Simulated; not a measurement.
Crystal: MnAs.

```
CELL_PARAMETERS angstrom
3.71000 0.00000 0.00000
-1.85500 3.21295 0.00000
0.00000 0.00000 5.69100
ATOMIC_POSITIONS crystal
As 0.66667 0.33333 0.75000
As 0.33333 0.66667 0.25000
Mn 0.00000 0.00000 0.50000
Mn 0.00000 0.00000 0.00000
```

Base run:

| Quantity | Value |
| --- | --- |
| Program | unnamed code |
| Functional | PBE |
| Potentials or basis | all-electron LAPW, scalar-relativistic |
| Cutoff | 254 eV |
| Density cutoff | 1016 eV |
| Basis error allowed | 0.002 eV/atom |
| k mesh | 8 × 8 × 5 |
| Occupations | fermi-dirac, width 0.05 eV |
| Spin | collinear spin, ferromagnetic start |
| Starting moments | [0.0, 0.0, 4.0, 4.0] μB |

Its results: pressure -3.5 GPa; net moment 6.28 μB per cell; site moments As -0.14; Mn +3.24 μB.

Question: After a change of settings the same cell gave: pressure -8.7 GPa; net moment 6.23 μB per cell; site moments As -0.13; Mn +3.21 μB. Which change was it?
A. functional from PBE to r2SCAN
B. functional from PBE to PBEsol
C. functional from PBE to LDA

Answer: B.

PBEsol binds more tightly than PBE, so the same cell stands under less pressure.

Caveats: only a ferromagnetic start was run, and an antiferromagnetic order may lie lower in energy.

Not every run made on this cell is shown here.

Timing: 5 timed runs behind this (inputs of 4 atoms) needed 16 to 36 s of wall time each (median 24 s), on 4 threads of Intel Xeon Platinum 8259CL (Skylake/Cascade Lake) or Intel Xeon Platinum 8488C (Sapphire Rapids). Among them: PBEsol single point, 16 s; r2SCAN band structure, 36 s. Each time covers all that its run computed. The hosts were shared with other jobs. The program was a development build.
